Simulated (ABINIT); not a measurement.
# TiNi (Pm-3m) in ABINIT: a series of runs, part 2 of 2

ABINIT 10.8.3 (patched build). Earlier steps stand in the parts before.

## (4) Single point, PBEsol, collinear spin, ferromagnetic start

run.abi

```
# Pseudopotentials
pp_dirpath "./"
pseudos "Ni.GGA_PBE-JTH.xml, Ti.GGA_PBE-JTH.xml"

# Structure
acell 2.98806613 2.98806613 2.98806613 Angstrom
rprim
     1.0000000000     0.0000000000     0.0000000000
     0.0000000000     1.0000000000     0.0000000000
     0.0000000000     0.0000000000     1.0000000000
ntypat 2
znucl 28 22
natom 2
typat 1 2
xred
     0.0000000000     0.0000000000     0.0000000000
     0.5000000000     0.5000000000     0.5000000000

# Plane-wave basis
ecut 41.0
pawecutdg 63.0
pawxcdev 0

# k points
kptopt 1
ngkpt 9 9 9
nshiftk 1
shiftk 0.0 0.0 0.0

# Exchange and correlation
ixc -116133

# Bands and occupations
nband 20
occopt 3
tsmear 0.05 eV

# Spin
nsppol 2
spinat
     0.0000000000     0.0000000000     1.0000000000
     0.0000000000     0.0000000000     1.0000000000

# SCF cycle
nstep 100
tolvrs 1.0e-9

# Output
iomode 3
prtwf 0
prtden 0
prteig 0
prtebands 0
enunit 1
```

Potentials or basis: JTH PAW PBE v2.0.

Run with:

```bash
abinit run.abi > log 2>&1
```

run.abo:

```text
.Version 10.8.3 of ABINIT
 Symmetries : space group Pm -3 m (#221); Bravais cP (primitive cubic)
================================================================================
 Values of the parameters that define the memory need of the present run
     intxc =       0    ionmov =       0      iscf =      17    lmnmax =      18
     lnmax =       6     mgfft =      36  mpssoang =       3    mqgrid =    3001
     natom =       2  nloc_mem =       2    nspden =       2   nspinor =       1
    nsppol =       2      nsym =      48    n1xccc =       1    ntypat =       2
    occopt =       3   xclevel =       2
       mpw =        2287          nfft =       46656          nkpt =          35
 PAW method is used; the additional fine FFT grid is defined by:
   mgfftf=        45    nfftf =     91125
================================================================================
================================================================================

--------------------------------------------------------------------------------
------------- Echo of variables that govern the present computation ------------
--------------------------------------------------------------------------------
 -outvars: echo values of preprocessed input variables --------
            acell      5.6466266318E+00  5.6466266318E+00  5.6466266318E+00 Bohr
              amu      5.86900000E+01  4.78800000E+01
             ecut      4.10000000E+01 Hartree
           enunit           1
              ixc     -116133
         kptrlatt        9    0    0      0    9    0      0    0    9
          kptrlen      5.08196397E+01
            natom           2
            nband          20
            ngfft          36      36      36
          ngfftdg          45      45      45
             nkpt          35
           nspden           2
           nsppol           2
            nstep         100
             nsym          48
           ntypat           2
           occopt           3
        pawecutdg      6.30000000E+01 Hartree
         pawxcdev           0
           prtden           0
        prtebands           0
           prteig           0
            prtwf           0
          spgroup         221
           spinat      0.0000000000E+00  0.0000000000E+00  1.0000000000E+00
                       0.0000000000E+00  0.0000000000E+00  1.0000000000E+00
           tolvrs      1.00000000E-09
           tsmear      1.83746611E-03 Hartree
            typat      1  2
           useylm           1
           xangst      0.0000000000E+00  0.0000000000E+00  0.0000000000E+00
                       1.4940330650E+00  1.4940330650E+00  1.4940330650E+00
            xcart      0.0000000000E+00  0.0000000000E+00  0.0000000000E+00
                       2.8233133159E+00  2.8233133159E+00  2.8233133159E+00
             xred      0.0000000000E+00  0.0000000000E+00  0.0000000000E+00
                       5.0000000000E-01  5.0000000000E-01  5.0000000000E-01
            znucl       28.00000   22.00000

================================================================================

 chkinp: Checking input parameters for consistency.

================================================================================
== DATASET  1 ==================================================================

--- !DatasetInfo
iteration_state: {dtset: 1, }
dimensions: {natom: 2, nkpt: 35, mband: 20, nsppol: 2, nspinor: 1, nspden: 2, mpw: 2287, }
[... 120 lines left out ...]
 ------------------------------------------------------------------------------------------------------------
 Radius=ratsph(iatom), smearing ratsm=  0.0000. Diff(up-dn)=approximate z local magnetic moment.
    Atom    Radius    up_density   dn_density  Total(up+dn)  Diff(up-dn)
    1 Ni   1.81432     7.940462     7.940464     15.880926    -0.000003
    2 Ti   2.30803     5.091607     5.091614     10.183221    -0.000006
 ------------------------------------------------------------------------------------------------------------
  Sum:                13.032069    13.032078     26.064147    -0.000009
 Total magnetization (from the atomic spheres):               -0.000009
 Total magnetization (exact up - dn):                         -0.000012

================================================================================

 ----iterations are completed or convergence reached----

 Mean square residual over all n,k,spin=   30.881E-09; max=  23.074E-06
 reduced coordinates (array xred) for    2 atoms
       0.000000000000      0.000000000000      0.000000000000
       0.500000000000      0.500000000000      0.500000000000
 rms dE/dt=  0.0000E+00; max dE/dt=  0.0000E+00; dE/dt below (all hartree)
    1       0.000000000000      0.000000000000      0.000000000000
    2       0.000000000000      0.000000000000      0.000000000000

 cartesian coordinates (angstrom) at end:
    1      0.00000000000000     0.00000000000000     0.00000000000000
    2      1.49403306500000     1.49403306500000     1.49403306500000

 cartesian forces (hartree/bohr) at end:
    1     -0.00000000000000    -0.00000000000000    -0.00000000000000
    2     -0.00000000000000    -0.00000000000000    -0.00000000000000
 frms,max,avg= 0.0000000E+00 0.0000000E+00   0.000E+00  0.000E+00  0.000E+00 h/b

 cartesian forces (eV/Angstrom) at end:
    1     -0.00000000000000    -0.00000000000000    -0.00000000000000
    2     -0.00000000000000    -0.00000000000000    -0.00000000000000
 frms,max,avg= 0.0000000E+00 0.0000000E+00   0.000E+00  0.000E+00  0.000E+00 e/A
 length scales=  5.646626631801  5.646626631801  5.646626631801 bohr
              =  2.988066130000  2.988066130000  2.988066130000 angstroms
 Fermi (or HOMO) energy (eV) =   9.95391   Average Vxc (eV)= -12.34471
 Eigenvalues (   eV  ) for nkpt=  35  k points, SPIN UP:
 kpt#   1, nband= 20, wtk=  0.00137, kpt=  0.0000  0.0000  0.0000 (reduced coord)
 -93.32859  -53.85702  -53.85702  -53.85702  -46.94350  -23.15156  -23.15156  -23.15156
   2.04481    6.00836    6.00836    7.93289    7.93289    7.93289   10.39510   10.39510
  12.57300   12.57300   12.57300   18.57950
 prteigrs : prtvol=0 or 1, do not print more k-points.

 Eigenvalues (   eV  ) for nkpt=  35  k points, SPIN DOWN:
 kpt#   1, nband= 20, wtk=  0.00137, kpt=  0.0000  0.0000  0.0000 (reduced coord)
 -93.32859  -53.85703  -53.85703  -53.85703  -46.94350  -23.15157  -23.15157  -23.15157
   2.04480    6.00836    6.00836    7.93289    7.93289    7.93289   10.39509   10.39509
  12.57300   12.57300   12.57300   18.57950
 prteigrs : prtvol=0 or 1, do not print more k-points.

--- !EnergyTerms
iteration_state     : {dtset: 1, }
comment             : Components of total free energy in Hartree
kinetic             :  3.66263972302070E+01
hartree             :  5.70251596457441E+01
xc                  : -9.83060881043804E+00
Ewald energy        : -1.48255911770368E+02
psp_core            :  7.91290444060520E+00
local_psp           : -1.66869460714056E+02
PAW spherical_terms : -5.99591566986418E+00
internal            : -2.29387435648170E+02
'-kT*entropy'       : -1.08190058554840E-03
total_energy        : -2.29388517548756E+02
total_energy_eV     : -6.24197955141219E+03
...

--- !EnergyTermsDC
iteration_state     : {dtset: 1, }
comment             : '"Double-counting" decomposition of free energy'
band_energy         : -2.35234154680956E+01
Ewald energy        : -1.48255911770368E+02
psp_core            :  7.91290444060520E+00
xc_dc               : -5.45912087241346E+01
PAW spherical_terms : -1.09298042975713E+01
internal            : -2.29387435819565E+02
'-kT*entropy'       : -1.08190058554840E-03
total_energy_dc     : -2.29388517720150E+02
total_energy_dc_eV  : -6.24197955607606E+03
...

--- !EnergyTermsWithPAWCore
iteration_state     : {dtset: 1, }
comment             : 'Components of total free energy, including PAW core contributions'
Total energy        : -2.37241035851480E+03
Total energy DC     : -2.37241035868619E+03
Total energy (eV)   : -6.45565745995124E+04
Total energy DC (eV): -6.45565746041763E+04
...

 Cartesian components of stress tensor (hartree/bohr^3)
  sigma(1 1)=  8.87535328E-05  sigma(3 2)=  0.00000000E+00
  sigma(2 2)=  8.87535328E-05  sigma(3 1)=  0.00000000E+00
  sigma(3 3)=  8.87535328E-05  sigma(2 1)=  0.00000000E+00

-Cartesian components of stress tensor (GPa)         [Pressure= -2.6112E+00 GPa]
- sigma(1 1)=  2.61121909E+00  sigma(3 2)=  0.00000000E+00
- sigma(2 2)=  2.61121909E+00  sigma(3 1)=  0.00000000E+00
- sigma(3 3)=  2.61121909E+00  sigma(2 1)=  0.00000000E+00

== END DATASET(S) ==============================================================
================================================================================

 -outvars: echo values of variables after computation  --------
            acell      5.6466266318E+00  5.6466266318E+00  5.6466266318E+00 Bohr
           etotal     -2.2938851772E+02
            fcart     -0.0000000000E+00 -0.0000000000E+00 -0.0000000000E+00
                      -0.0000000000E+00 -0.0000000000E+00 -0.0000000000E+00
           strten      8.8753532779E-05  8.8753532779E-05  8.8753532779E-05
                       0.0000000000E+00  0.0000000000E+00  0.0000000000E+00
           xangst      0.0000000000E+00  0.0000000000E+00  0.0000000000E+00
                       1.4940330650E+00  1.4940330650E+00  1.4940330650E+00
             xred      0.0000000000E+00  0.0000000000E+00  0.0000000000E+00
                       5.0000000000E-01  5.0000000000E-01  5.0000000000E-01
 Calculation completed.
```

Results:

```yaml
Free_energy: -6241.9796 eV
Pressure: -2.6 GPa
Band_gap_on_the_k_mesh: none (metal or under the smearing width)
Net_moment: 0.00 μB per cell
Valence_electrons_inside_the_program's_atomic_spheres: Ni 15.88; Ti 10.18
```

Caveat: small starting moments can end in a higher magnetic state in this program; the PAW data sets were made with another functional, which shifts forces and pressure a little.

## (5) Summary

```tsv
potentials or basis	cutoff (eV)	fine-grid cutoff	gap on the mesh (eV)	pressure (GPa)	moment (μB)
PseudoDojo NC SR PBEsol v0.4.1 standard	1333	-	none	-3.1	0.00
PseudoDojo NC SR PBEsol v0.4 stringent	1415	-	none	-3.1	0.00
JTH PAW PBE v2.0	1116	1714.32 eV	none	-2.6	0.00
```

Alike in all rows: task single point; level PBEsol; spin collinear, ferromagnetic start; cell as given; k mesh 9 × 9 × 9; smearing fermi-dirac 0.05 eV.

Caveats: small starting moments can end in a higher magnetic state in this program; the PAW data sets were made with another functional, which shifts forces and pressure a little (some runs).

Absolute energies hang on the potentials; compare differences alone.
